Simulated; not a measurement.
# MgSc: how the settings move a single-point run

Question: which choices in the input matter for MgSc?

Method: reference: DFT, r2SCAN, all-electron LAPW, scalar-relativistic.

### Step 1. The structure to begin with

The structure is cubic, space group Pm-3m (No. 221). The conventional cell has a = 3.572 Å, b = 3.572 Å, c = 3.572 Å, α = 90.00°, β = 90.00°, γ = 90.00°. Mg (site symmetry m-3m) is surrounded by 8 Sc at 3.09 Å. Around Sc (site symmetry m-3m) lie 8 Mg at 3.09 Å.

Structure file:

```cif
data_structure
_symmetry_space_group_name_H-M 'Pm-3m'
_symmetry_Int_Tables_number 221
_cell_length_a 3.5723
_cell_length_b 3.5723
_cell_length_c 3.5723
_cell_angle_alpha 90.000
_cell_angle_beta 90.000
_cell_angle_gamma 90.000
_cell_volume 45.59
loop_
_atom_site_label
_atom_site_type_symbol
_atom_site_symmetry_multiplicity
_atom_site_Wyckoff_symbol
_atom_site_fract_x
_atom_site_fract_y
_atom_site_fract_z
_atom_site_occupancy
Mg1 Mg 1 a 0.00000 0.00000 0.00000 1
Sc1 Sc 1 b 0.50000 0.50000 0.50000 1
```

### Step 2. Reference

The input, input.yaml:

```yaml
crystal:
  lattice:
    - [3.5723132561, 0.0, 0.0]
    - [0.0, 3.5723132561, 0.0]
    - [0.0, 0.0, 3.5723132561]
  atoms:
    - { symbol: Mg, position: [0.0, 0.0, 0.0] }
    - { symbol: Sc, position: [0.5, 0.5, 0.5] }
kpoints:
  mp_grid: { grid: [11, 11, 11] }
scf:
  occupations: { method: fermi_dirac, width: 0.03 }
hamiltonian:
  xc: r2scan
  pseudopotentials: { kind: all_electron, lapw: { basis_error: 0.001 } }
output:
  forces: true
  stress: true
  eigenvalues: true
```

Command:

```sh
> dft run input.yaml --threads 1 --pin off --max-ram 2048MiB --backend cpu --events-out ev --progress --plain --runs-dir out
```

The main lines of its log:

```text
[...]
Basis set: ecut = 156.34744726017635 eV, 203 PW (Γ), exchange–correlation at level 3
[...]
k-points: 56 of 1331
[...]
SCF iter   1: F=—  HF=-26254.986509 eV  |F-HF|=—  |Δ(HF+E_count)|=         —  Δρ=1.29e-2  dr2=7.87e-2  dr2_τ=1.22e-2  ethr=3.71e-4  ⟨swp⟩=2.9  Hψ=6121  notcnv=0
preconditioner: auto → none  [metal: Δε(μ)=0.021 eV  Ē_g=4.346 eV  σ=0.030 eV  W_gap=0.17  n_scr=6 (ndim 8)  ℏωp=12.3 eV  f_vac=0.000  D(μ)=1.91/eV (n_scr^D=18)  sad-step TF]
SCF iter   2: F=—  HF=-26254.990700 eV  |F-HF|=—  |Δ(HF+E_count)|=   4.19e-3  Δρ=7.19e-3  dr2=2.83e-2  dr2_τ=1.77e-2  ethr=3.71e-4  ⟨swp⟩=2.9  Hψ=2783  notcnv=0
[...]
SCF iter   6: F=—  HF=-26255.016785 eV  |F-HF|=—  |Δ(HF+E_count)|=   7.18e-5  Δρ=4.51e-5  dr2=1.13e-6  dr2_τ=7.39e-7  ethr=3.28e-7  ⟨swp⟩=2.0  Hψ=2397  notcnv=0
SCF iter   7: F=-26255.016787 eV  HF=-26255.016787 eV  |F-HF|=3.99e-9  |Δ(HF+E_count)|=   1.59e-6  Δρ=6.35e-6  dr2=2.37e-8  dr2_τ=1.92e-9  ethr=5.38e-9  ⟨swp⟩=2.4  Hψ=2424  notcnv=0
[...]
SCF converged after 7 iterations
Free energy (F): -26255.016787 eV
[...]
E sigma→0 (E₀):  -26255.013268 eV
[...]
Fermi energy:    7.820553 eV
[...]
  P = ⅓ Tr σ = 1.1546 GPa (11.546 kbar)
[...]
```

It took 6.9 s on 1 thread, shared host.

### Step 3. Changed: xc rpbe

input.yaml, as its differences from that of step 2:

```diff
@@ -13,3 +13,3 @@
 hamiltonian:
-  xc: r2scan
+  xc: rpbe
   pseudopotentials: { kind: all_electron, lapw: { basis_error: 0.001 } }
```

Command:

```sh
> dft run input.yaml --threads 1 --pin off --max-ram 2048MiB --backend cpu --events-out ev --progress --plain --runs-dir out
```

The program printed (excerpt; [...] marks lines left out):

```text
LAPW: plane waves up to 6.403 Å⁻¹, error target 1.0e-3 eV per atom; small_component_spin mean_spin; Mg in spheres of 1.394 Å, 10 of its electrons in bands, Dirac shells []; Sc in spheres of 1.699 Å, 11 of its electrons in bands, Dirac shells []
[...]
Pseudopotentials: kind: all_electron
Pseudopotential: Mg, LAPW, valence charge 10, Koelling and Harmon's equation, gaussian nucleus
Pseudopotential: Sc, LAPW, valence charge 11, Koelling and Harmon's equation, gaussian nucleus
Functional definition: RPBE
[...]
Crystal: 2 atoms, lattice volume = 45.588 Å³
Basis set: ecut = 156.1955833467541 eV, 203 PW (Γ), exchange–correlation at level 2
Bands: 15, of which v1, the nominal top of the filled ones, is band 11 counted from 1 (10 counted from 0)
Symmetry: 48 space group operations
Space group: Pm-3m (ITA 221), of the structure as read, at distance tolerance 3.6e-5 Å
k-points: 56 of 1331
[...]
SCF iter   1: F=—  HF=-26254.229737 eV  |F-HF|=—  |Δ(HF+E_count)|=         —  Δρ=1.14e-2  dr2=5.62e-2  ethr=2.64e-4  ⟨swp⟩=3.0  Hψ=6159  notcnv=0
[...]
SCF iter   7: F=-26254.180310 eV  HF=-26254.180310 eV  |F-HF|=5.00e-9  |Δ(HF+E_count)|=   8.60e-8  Δρ=2.89e-6  dr2=4.66e-9  ethr=3.61e-9  ⟨swp⟩=2.0  Hψ=2400  notcnv=0
[...]
SCF converged after 7 iterations
Free energy (F): -26254.180310 eV
[...]
E sigma→0 (E₀):  -26254.176241 eV
Entropy (-TS):   -0.008138 eV (-4.069 meV/atom)
Fermi energy:    7.919608 eV
[...]
--- Forces (eV/Å), atoms counted from 1 ---
  atom   1  Mg     0.00000000     0.00000000     0.00000000
  atom   2  Sc     0.00000000    -0.00000000     0.00000000
[...]
--- Stress (GPa, compression-positive) ---
        2.883456       0.000000       0.000000
        0.000000       2.883456       0.000000
        0.000000       0.000000       2.883456
  P = ⅓ Tr σ = 2.8835 GPa (28.835 kbar)
--- Band table (eV; the first three rows and the last of 56) ---
  k-point 0: bands = ["-67.2238", "-41.9987", "-33.7999", "-33.7999", "-33.7999", "-20.5086", "-20.5086", "-20.5086", "1.9088", "7.7979", "7.7979", "10.3721", "10.3721", "10.3721", "13.2118"]
[...]
```

Wall time 5.1 s (1 thread, shared host).

Total energies don't compare across a change of functional; the pressure goes from 1.2 to 2.9 GPa. At this fixed cell a higher pressure means that this functional prefers a larger volume than the reference.

### Step 4. Side by side

| run | ending | energy change | pressure (GPa) | gap (eV) | force (eV/Å) | cycles | time |
| --- | --- | --- | --- | --- | --- | --- | --- |
| reference | converged | - | 1.2 | 0.00 | 0.00 | 7 | 6.9 s |
| 1: xc rpbe | converged | not comparable | 2.9 | 0.00 | 0.00 | 7 | 5.1 s |

Residual by cycle in the longest SCF loop of each run; runs are numbered as in the table. The quantity is the density residual dr2, in eV.

| cycle | reference | run 1 |
| --- | --- | --- |
| 1 | 0.0787 | 0.0562 |
| 2 | 0.0283 | 0.0242 |
| 3 | 0.00842 | 0.00476 |
| 4 | 0.00136 | 8.8e-4 |
| 5 | 6.9e-5 | 4.2e-5 |
| 6 | 1.1e-6 | 7.6e-7 |
| 7 | 2.4e-8 | 4.7e-9 |

Total energies don't compare across a change of functional; the pressure goes from 1.2 to 2.9 GPa. At this fixed cell a higher pressure means that this functional prefers a larger volume than the reference.
